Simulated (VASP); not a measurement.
## MnPd: single point with PBEsol

The system is MnPd.

```
Mn Pd
1.0
     2.87700    0.00000    0.00000
     0.00000    2.87700    0.00000
     0.00000    0.00000    3.58500
Mn Pd
1 1
Direct
  0.00000 0.00000 0.00000
  0.50000 0.50000 0.50000
```

```json
{"Program": "VASP 6.6.1", "Task": "single point", "Functional": "PBEsol", "Potentials or basis": "VASP PAW PBE potentials, release 64 (Mn_pv, Pd)", "Cutoff": "520 eV", "k mesh": "16 × 16 × 14", "Occupations": "gaussian, width 0.15 eV", "Spin": "collinear spin, typed start", "Starting moments": "[4.26, 0.41] μB"}
```

The pressure is -4.6 GPa. The band gap on the k mesh is none (metal or under the smearing width) and the net moment is 4.36 μB per cell. The site moments are Mn +3.87; Pd +0.32 μB and the valence electrons inside the program's atomic spheres are Mn 11.48; Pd 9.52.

Stress tensor (GPa, compression positive):
```
-3.30  0.00  0.00
 0.00 -3.30  0.00
 0.00  0.00 -7.19
```

Levels at points of the mesh, in eV from the Fermi level:
Spin up:
```
           k point  band 11  band 12  band 13  band 14  band 15  band 16  band 17  band 18
(0.00, 0.00, 0.00)    -1.49    -0.86    -0.59    -0.59     3.71    10.23    10.23    10.72
(0.50, 0.00, 0.00)    -2.23    -2.10    -1.80     0.08     0.74    11.31    11.58    12.11
(0.50, 0.50, 0.00)    -0.87    -0.40    -0.40     1.09     1.09     7.34     7.84    12.07
(0.00, 0.00, 0.50)    -2.04    -1.89    -1.76    -1.63    -1.57    15.04    15.39    15.39
(0.50, 0.00, 0.50)    -1.07    -0.64    -0.64    -0.51    -0.10     5.37     5.59    15.74
(0.50, 0.50, 0.50)    -1.73    -1.14    -0.87     6.98     6.98     7.13     7.13     7.49
```
Spin down:
```tsv
k point	band 7	band 8	band 9	band 10	band 11	band 12
(0.00, 0.00, 0.00)	-2.38	-2.38	-1.54	0.52	1.41	2.39
(0.50, 0.00, 0.00)	-2.87	-2.46	-1.87	0.12	0.20	1.16
(0.50, 0.50, 0.00)	-3.99	-0.49	0.91	1.67	1.67	2.38
(0.00, 0.00, 0.50)	-2.26	-2.26	-1.59	-1.41	-0.18	1.44
(0.50, 0.00, 0.50)	-2.54	-2.02	0.07	0.25	0.39	0.85
(0.50, 0.50, 0.50)	-1.57	-1.20	-0.53	-0.53	-0.49	2.16
```

It took 2.4 min on 1 thread of Intel(R) Xeon(R) 6975P-C (Granite Rapids), on a shared host, peak memory 0.45 GiB.

Caveat: the PAW data sets were made with another functional, which shifts forces and pressure a little.
